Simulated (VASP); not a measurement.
# BaO2 (I4mm) in VASP: notebook

Runs on BaO2. Level: PBE. Tasks: single point.

All numbers are computed with VASP 6.6.1; they aren't measurements. Logs are shortened: lines on timing, memory, paths and dates and some standing lists are left out, and cuts for length are marked.

### 1 The cell of the first run

It takes space group I4mm (No. 107, tetragonal). Conventional cell: a = 3.802 Å, b = 3.802 Å, c = 6.779 Å, α = 90.00°, β = 90.00°, γ = 90.00°. Around Ba (site symmetry 4mm) lie 10 O at 2.62 to 2.80 Å. O (site symmetry 4mm) has 1 O at 1.48 Å as nearest neighbours. Around O (site symmetry 4mm) lie 1 O at 1.48 Å.

### 2 Single point, PBE (all O atoms moved +0.025 Å, as atom 2 along Cartesian [0 0 1])

The input, INCAR:

```
PREC = Accurate
ENCUT = 520
EDIFF = 1E-6
ISMEAR = 0
SIGMA = 0.05
LREAL = False
LASPH = True
NELM = 100
ALGO = Fast
ISIF = 2
LWAVE = False
LCHARG = True
GGA = PE
LELF = True
LVHAR = True
NBANDS = 18
```

The input, KPOINTS:

```
Automatic mesh
0
Gamma
  10 10 10
```

The input, POSCAR:

```
BaO2
1.0
   -1.9008000000      1.9008000000      3.3893000000
    1.9008000000     -1.9008000000      3.3893000000
    1.9008000000      1.9008000000     -3.3893000000
Ba O
1 2
Direct
    0.0000000000      0.0000000000      0.0000000000
    0.3943880772      0.3943880772      0.0000000000
    0.6129880772      0.6129880772      0.0000000000
```

Potentials or basis: VASP PAW PBE potentials, release 64 (Ba_sv, O).

Command:

```bash
$ cat potpaw_PBE.64/Ba_sv/POTCAR potpaw_PBE.64/O/POTCAR > POTCAR
$ mpirun -np 1 vasp_std > vasp.out
```

OUTCAR:

```text
PREC = Accurate
   ENCUT = 520
   EDIFF = 1E-6
   ISMEAR = 0
   LREAL = False
   LASPH = True
   NELM = 100
   ISIF = 2
   GGA = PE

 ion  position               nearest neighbor table
   1  0.000  0.000  0.000-   3 2.62   2 2.67   2 2.78   2 2.78   2 2.78   2 2.78   3 2.80   3 2.80
                             3 2.80   3 2.80
   2  0.394  0.394  0.000-   3 1.48   1 2.67   1 2.78   1 2.78   1 2.78   1 2.78
   3  0.613  0.613  0.000-   2 1.48   1 2.62   1 2.80   1 2.80   1 2.80   1 2.80

  LATTYP: Found a body centered tetragonal cell.
 ALAT       =     3.8016000000
 C/A-ratio  =     1.7830913300

  Lattice vectors:

 A1 = (  -1.9008000000,   1.9008000000,   3.3893000000)
 A2 = (   1.9008000000,  -1.9008000000,   3.3893000000)
 A3 = (   1.9008000000,   1.9008000000,  -3.3893000000)

Analysis of symmetry for initial positions (statically):
=====================================================================
 Subroutine PRICEL returns:
 Original cell was already a primitive cell.

 Routine SETGRP: Setting up the symmetry group for a
 body centered tetragonal supercell.

 Subroutine GETGRP returns: Found  8 space group operations
 (whereof  8 operations were pure point group operations)
 out of a pool of 16 trial point group operations.

The static configuration has the point symmetry C_4v.

Analysis of symmetry for dynamics (positions and initial velocities):
=====================================================================
 Subroutine PRICEL returns:
 Original cell was already a primitive cell.

 Routine SETGRP: Setting up the symmetry group for a
 body centered tetragonal supercell.

 Subroutine GETGRP returns: Found  8 space group operations
 (whereof  8 operations were pure point group operations)
 out of a pool of 16 trial point group operations.

The dynamic configuration has the point symmetry C_4v.

 Subroutine INISYM returns: Found  8 space group operations
 (whereof  8 operations are pure point group operations),
 and found     1 'primitive' translations

----------------------------------------------------------------------------------------

                                     Primitive cell

  volume of cell :      48.9827

  direct lattice vectors                    reciprocal lattice vectors
    -1.900800000  1.900800000  3.389300000     0.000000000  0.263047138  0.147523087
     1.900800000 -1.900800000  3.389300000     0.263047138  0.000000000  0.147523087
     1.900800000  1.900800000 -3.389300000     0.263047138  0.263047138  0.000000000

  length of vectors
     4.325902885  4.325902885  4.325902885     0.301590547  0.301590547  0.372004830

  position of ions in fractional coordinates (direct lattice)
     0.000000000  0.000000000  0.000000000
     0.394388077  0.394388077  0.000000000
     0.612988077  0.612988077  0.000000000

  ion indices of the primitive-cell ions
   primitive index   ion index
                 1           1
                 2           2
                 3           3

----------------------------------------------------------------------------------------

 KPOINTS: Automatic mesh

Automatic generation of k-mesh.
 Grid dimensions read from file:
 generate k-points for:   10   10   10

 Generating k-lattice:

  Cartesian coordinates                     Fractional coordinates (reciprocal lattice)
     0.000000000  0.026304714  0.014752309     0.100000000  0.000000000 -0.000000000
     0.026304714  0.000000000  0.014752309     0.000000000  0.100000000 -0.000000000
     0.026304714  0.026304714  0.000000000     0.000000000  0.000000000  0.100000000

  Length of vectors
     0.030159055  0.030159055  0.037200483

  Shift w.r.t. Gamma in fractional coordinates (k-lattice)
     0.000000000  0.000000000  0.000000000

 Subroutine IBZKPT returns following result:
 ===========================================

 Found    102 irreducible k-points:

 Following reciprocal coordinates:
            Coordinates               Weight
  0.000000  0.000000  0.000000      1.000000
  0.100000  0.000000  0.000000      8.000000
  0.200000  0.000000  0.000000      8.000000
  0.300000  0.000000 -0.000000      8.000000
  0.400000 -0.000000  0.000000      8.000000
  0.500000  0.000000  0.000000      4.000000
[... 16 lines left out ...]
  0.300000  0.300000 -0.000000      8.000000
  0.400000  0.300000 -0.000000     16.000000
 [... further k-points ...]
   k-points           NKPTS =    102   k-points in BZ     NKDIM =    102   number of bands    NBANDS=     18
   number of dos      NEDOS =    301   number of ions     NIONS =      3
   total plane-waves  NPLWV =  32768
   dimension x,y,z NGX =    32 NGY =   32 NGZ =   32
   dimension x,y,z NGXF=    64 NGYF=   64 NGZF=   64
   ions per type =               1   2
   NGX,Y,Z   is equivalent  to a cutoff of  12.30, 12.30, 12.30 a.u.
   NGXF,Y,Z  is equivalent  to a cutoff of  24.60, 24.60, 24.60 a.u.
 SYSTEM =  unknown system
[... 95 lines left out ...]
      4      -8.6930      2.00000
      5      -8.5909      2.00000
      6      -8.4268      2.00000
[... 10 lines left out ...]
     17      10.5737      0.00000
     18      10.7689      0.00000

 k-point     4 :       0.3000    0.0000   -0.0000
  band No.  band energies     occupation
      1     -23.6156      2.00000
      2     -18.4176      2.00000
      3     -11.9398      2.00000
      4      -8.8467      2.00000
      5      -8.6753      2.00000
      6      -8.3680      2.00000
[... 10 lines left out ...]
     17      11.2653      0.00000
     18      11.5383      0.00000

 k-point     5 :       0.4000   -0.0000    0.0000
  band No.  band energies     occupation
      1     -23.5401      2.00000
      2     -18.5240      2.00000
      3     -11.9843      2.00000
      4      -8.9604      2.00000
      5      -8.7389      2.00000
      6      -8.3176      2.00000
[... 10 lines left out ...]
     17      11.8463      0.00000
     18      12.3762      0.00000

 k-point     6 :       0.5000    0.0000    0.0000
  band No.  band energies     occupation
      1     -23.5104      2.00000
      2     -18.5656      2.00000
      3     -12.0012      2.00000
      4      -9.0018      2.00000
      5      -8.7621      2.00000
      6      -8.2977      2.00000
[... 10 lines left out ...]
     17      12.0765      0.00000
     18      12.8913      0.00000

 k-point     7 :       0.1000    0.1000    0.0000
  band No.  band energies     occupation
      1     -23.7410      2.00000
      2     -18.2338      2.00000
      3     -11.8603      2.00000
      4      -8.6883      2.00000
      5      -8.6130      2.00000
      6      -8.4320      2.00000
[... 10 lines left out ...]
     17      10.2787      0.00000
     18      10.7607      0.00000

 k-point     8 :       0.2000    0.1000    0.0000
  band No.  band energies     occupation
      1     -23.6698      2.00000
      2     -18.3272      2.00000
      3     -11.9102      2.00000
      4      -8.8304      2.00000
      5      -8.7309      2.00000
      6      -8.4082      2.00000
[... 10 lines left out ...]
     17      10.8669      0.00000
     18      11.4515      0.00000
[... 229 lines left out ...]
     17      12.1302      0.00000
     18      13.3681      0.00000

 k-point    20 :      -0.4000    0.2000   -0.0000
  band No.  band energies     occupation
      1     -23.5142      2.00000
      2     -18.4696      2.00000
      3     -12.0752      2.00000
      4      -9.0184      2.00000
      5      -8.7589      2.00000
      6      -8.5614      2.00000
[... 10 lines left out ...]
     17      11.4060      0.00000
     18      12.3477      0.00000

 k-point    21 :      -0.3000    0.2000    0.0000
  band No.  band energies     occupation
      1     -23.5821      2.00000
      2     -18.4014      2.00000
      3     -12.0193      2.00000
      4      -8.9435      2.00000
      5      -8.5907      2.00000
      6      -8.4628      2.00000
[... 10 lines left out ...]
     17      10.5759      0.00000
     18      11.7387      0.00000

 k-point    22 :      -0.2000    0.2000    0.0000
  band No.  band energies     occupation
      1     -23.6520      2.00000
      2     -18.3342      2.00000
      3     -11.9545      2.00000
      4      -8.8259      2.00000
      5      -8.4499      2.00000
      6      -8.4330      2.00000
[... 10 lines left out ...]
     17      10.1015      0.00000
     18      11.2355      0.00000

 k-point    23 :       0.3000    0.3000   -0.0000
  band No.  band energies     occupation
      1     -23.4800      2.00000
      2     -18.4727      2.00000
      3     -12.1173      2.00000
      4      -9.3469      2.00000
      5      -8.7906      2.00000
      6      -8.7327      2.00000
[... 10 lines left out ...]
     17      12.0943      0.00000
     18      13.8029      0.00000

 k-point    24 :       0.4000    0.3000   -0.0000
  band No.  band energies     occupation
      1     -23.4455      2.00000
      2     -18.4738      2.00000
      3     -12.1690      2.00000
      4      -9.4673      2.00000
      5      -8.9706      2.00000
      6      -8.5964      2.00000
[... 10 lines left out ...]
     17      12.1562      0.00000
     18      14.1738      0.00000

 [... further k-points ...]
[... 5 lines left out ...]
  --------------------------------------------------------------------------------------
  -------------------------------------------------------------------------------------
  Total        1.3589428      1.3589428      2.0092152      0.0000000      0.0000000      0.0000000
  in kB       44.4497088     44.4497088     65.7194906      0.0000000      0.0000000      0.0000000
  external PRESSURE =      51.5396361 kB  Pullay stress =       0.0000000 kB

 VOLUME and BASIS-vectors are now :
 -----------------------------------------------------------------------------
  energy-cutoff  :      520.00
  volume of cell :       48.98
      direct lattice vectors                 reciprocal lattice vectors
    -1.900800000  1.900800000  3.389300000     0.000000000  0.263047138  0.147523087
     1.900800000 -1.900800000  3.389300000     0.263047138  0.000000000  0.147523087
     1.900800000  1.900800000 -3.389300000     0.263047138  0.263047138  0.000000000

 POSITION                                       TOTAL-FORCE (eV/Angst)
 -----------------------------------------------------------------------------------
      0.00000      0.00000      0.00000         0.000000      0.000000      0.089478
      0.00000      0.00000      2.67340        -0.000000     -0.000000     -0.326964
      0.00000      0.00000      4.15520        -0.000000     -0.000000      0.237486
 -----------------------------------------------------------------------------------
    total drift:                                0.000002      0.000002      0.000209

  FREE ENERGIE OF THE ION-ELECTRON SYSTEM (eV)
  ---------------------------------------------------
  free  energy   TOTEN  =       -17.3244382360 eV

  energy  without entropy=      -17.3244382360  energy(sigma->0) =      -17.32443824
```

It took 73 s on 1 thread of Intel Xeon Platinum 8259CL at 2.50GHz (Skylake/Cascade Lake), shared host; peak memory 0.23 GiB.

Results:

```yaml
Free_energy: -17.3244 eV
Pressure: 5.2 GPa
Largest_force: 0.327 eV/Å
Band_gap_on_the_k_mesh: 2.16 eV, direct
```

Forces in eV/Å, atoms in the order of the input:
```
Ba   0.000  0.000  0.089
O    0.000  0.000 -0.327
O    0.000  0.000  0.237
```

Stress tensor (GPa, compression positive):
```
4.44 0.00 0.00
0.00 4.44 0.00
0.00 0.00 6.57
```

Caveat: spin-orbit coupling is left out, which moves the levels of the heavy elements. A k mesh can miss the band edges.

### 3 Single point, PBE (all O atoms moved +0.075 Å, as atom 2 along Cartesian [0 0 1])

The input, INCAR:

```
SYSTEM = BaO2
PREC = Accurate
ENCUT = 520
EDIFF = 1E-6
ISMEAR = 0
SIGMA = 0.05
LREAL = .False.
LASPH = .True.
NELM = 100
ALGO = Normal
ISIF = 2
LWAVE = .False.
LCHARG = .False.
GGA = PE
NBANDS = 18
```

The input, KPOINTS:

```
regular mesh
0
Gamma
  10 10 10
  0 0 0
```

The input, POSCAR:

```
BaO2
1.0
   -1.9008000000      1.9008000000      3.3893000000
    1.9008000000     -1.9008000000      3.3893000000
    1.9008000000      1.9008000000     -3.3893000000
Ba O
1 2
Direct
    0.0000000000      0.0000000000      0.0000000000
    0.4017642316      0.4017642316      0.0000000000
    0.6203642316      0.6203642316      0.0000000000
```

Potentials or basis: VASP PAW PBE potentials, release 64 (Ba_sv, O).

Command:

```bash
$ cat potpaw_PBE.64/Ba_sv/POTCAR potpaw_PBE.64/O/POTCAR > POTCAR
$ mpirun -np 1 vasp_std > vasp.out
```

Run time: 54 s. Hardware: 1 thread of Intel Xeon Platinum 8259CL at 2.50GHz (Skylake/Cascade Lake), shared host; peak memory 0.23 GiB.

Results (log left out):

```yaml
Free_energy: -17.3154 eV
Pressure: 5.3 GPa
Largest_force: 0.398 eV/Å
Band_gap_on_the_k_mesh: 2.16 eV, direct
```

Forces in eV/Å, atoms in the order of the input:
```
Ba   0.000  0.000  0.275
O    0.000  0.000 -0.398
O    0.000  0.000  0.123
```

Stress tensor (GPa, compression positive):
```
4.50 0.00 0.00
0.00 4.50 0.00
0.00 0.00 6.92
```

Levels at points of the mesh, in eV from the valence-band top:
```tsv
k point	band 9	band 10	band 11	band 12	band 13	band 14
(0.00, 0.00, 0.00)	-3.49	-1.17	-1.17	3.32	4.67	5.20
(0.50, 0.00, 0.00)	-4.60	-0.46	-0.33	3.13	4.99	6.02
(0.50, 0.50, 0.00)	-3.16	-2.26	-0.24	4.90	6.37	6.58
(0.50, 0.50, 0.50)	-3.47	0.00	0.00	2.16	4.40	5.98
```

Caveat: spin-orbit coupling is left out, which moves the levels of the heavy elements. A k mesh can miss the band edges.

### 4 Single point, PBE (all O atoms moved -0.100 Å, as atom 2 along Cartesian [0 0 1])

The input, INCAR:

```
  PREC = Accurate
  ENCUT = 520
  EDIFF = 1E-6
  ISMEAR = 0
  SIGMA = 0.05
  LREAL = False
  LASPH = True
  NELM = 100
  ALGO = Normal
  ISIF = 2
  LWAVE = False
  LCHARG = False
  GGA = PE
  NBANDS = 18
```

The input, KPOINTS:

```
regular mesh
0
Gamma
  10 10 10
```

The input, POSCAR:

```
BaO2
1.0
   -1.9008000000      1.9008000000      3.3893000000
    1.9008000000     -1.9008000000      3.3893000000
    1.9008000000      1.9008000000     -3.3893000000
Ba O
1 2
Direct
    0.0000000000      0.0000000000      0.0000000000
    0.3759476913      0.3759476913      0.0000000000
    0.5945476913      0.5945476913      0.0000000000
```

Command:

```bash
$ cat potpaw_PBE.64/Ba_sv/POTCAR potpaw_PBE.64/O/POTCAR > POTCAR
$ mpirun -np 1 vasp_std > vasp.out
```

Run time: 57 s. Hardware: 1 thread of Intel Xeon Platinum 8259CL at 2.50GHz (Skylake/Cascade Lake), shared host; peak memory 0.23 GiB.

Results (log left out):

- Free energy: -17.3073 eV
- Pressure: 5.4 GPa
- Largest force: 0.428 eV/Å
- Band gap on the k mesh: 2.17 eV, direct

Forces on the atoms (eV/Å):
```
Ba   0.000  0.000 -0.373
O    0.000  0.000 -0.055
O    0.000  0.000  0.428
```

Stress tensor (GPa, compression positive):
```
4.55 0.00 0.00
0.00 4.55 0.00
0.00 0.00 7.23
```

Levels at points of the mesh, in eV from the valence-band top:
```csv
k point,band 8,band 9,band 10,band 11,band 12,band 13,band 14,band 15
"(0.00, 0.00, 0.00)",-3.50,-3.50,-1.17,-1.17,3.33,4.65,5.22,7.28
"(0.50, 0.00, 0.00)",-4.73,-4.60,-0.47,-0.33,3.14,4.99,6.03,7.20
"(0.50, 0.50, 0.00)",-3.21,-3.18,-2.24,-0.24,4.90,6.37,6.59,7.87
"(0.50, 0.50, 0.50)",-3.47,-3.47,0.00,0.00,2.17,4.41,5.99,8.00
```

Caveat: spin-orbit coupling is left out, which moves the levels of the heavy elements. A k mesh can miss the band edges.

### 5 Single point, PBE (all O atoms moved +0.050 Å, as atom 2 along Cartesian [0 0 1])

The input, INCAR:

```
ALGO = Fast
EDIFF = 1E-7
ENCUT = 520
GGA = PE
ISIF = 2
ISMEAR = 0
LASPH = T
LCHARG = F
LREAL = F
LWAVE = F
NBANDS = 18
NELM = 100
PREC = Accurate
SIGMA = 0.05
```

The input, KPOINTS:

```
k-points
0
Gamma
  10 10 10
```

The input, POSCAR:

```
BaO2
1.0
   -1.9008000000      1.9008000000      3.3893000000
    1.9008000000     -1.9008000000      3.3893000000
    1.9008000000      1.9008000000     -3.3893000000
Ba O
1 2
Direct
    0.0000000000      0.0000000000      0.0000000000
    0.3980761544      0.3980761544      0.0000000000
    0.6166761544      0.6166761544      0.0000000000
```

Command:

```bash
$ cat potpaw_PBE.64/Ba_sv/POTCAR potpaw_PBE.64/O/POTCAR > POTCAR
$ mpirun -np 1 vasp_std > vasp.out
```

Run time: 1.9 min. Hardware: 1 thread of Intel Xeon Platinum 8259CL at 2.50GHz (Skylake/Cascade Lake), shared host; peak memory 0.24 GiB.

Results (log left out):

| Quantity | Value |
| --- | --- |
| Free energy | -17.3211 eV |
| Pressure | 5.2 GPa |
| Largest force | 0.365 eV/Å |
| Band gap on the k mesh | 2.16 eV, direct |

Forces on the atoms (eV/Å):
```
Ba   0.000  0.000  0.181
O    0.000  0.000 -0.365
O    0.000  0.000  0.184
```

Stress tensor (GPa, compression positive):
```
4.46 0.00 0.00
0.00 4.46 0.00
0.00 0.00 6.70
```

Levels at points of the mesh, in eV from the valence-band top:
```csv
k point,band 8,band 9,band 10,band 11,band 12,band 13,band 14,band 15
"(0.00, 0.00, 0.00)",-3.49,-3.49,-1.18,-1.18,3.32,4.68,5.19,7.27
"(0.50, 0.00, 0.00)",-4.74,-4.60,-0.45,-0.33,3.13,4.99,6.02,7.19
"(0.50, 0.50, 0.00)",-3.21,-3.15,-2.28,-0.24,4.90,6.37,6.58,7.93
"(0.50, 0.50, 0.50)",-3.48,-3.48,0.00,0.00,2.16,4.40,5.97,7.99
```

Caveat: spin-orbit coupling is left out, which moves the levels of the heavy elements.

### 6 Overview

```tsv
cell	gap on the mesh (eV)	pressure (GPa)	largest force (eV/Å)
all O atoms moved +0.025 Å, as atom 2 along Cartesian [0 0 1]	2.16	5.2	0.33
all O atoms moved +0.075 Å, as atom 2 along Cartesian [0 0 1]	2.16	5.3	0.40
all O atoms moved -0.100 Å, as atom 2 along Cartesian [0 0 1]	2.17	5.4	0.43
all O atoms moved +0.050 Å, as atom 2 along Cartesian [0 0 1]	2.16	5.2	0.36
```

Alike in all rows: task single point; level PBE; potentials or basis VASP PAW PBE potentials, release 64 (Ba_sv, O); no spin polarisation; k mesh 10 × 10 × 10; cutoff (eV) 520; smearing gaussian 0.05 eV.

Caveats: spin-orbit coupling is left out, which moves the levels of the heavy elements.

Total energies depend on the potentials used, so only differences within one code and one set of settings carry meaning.
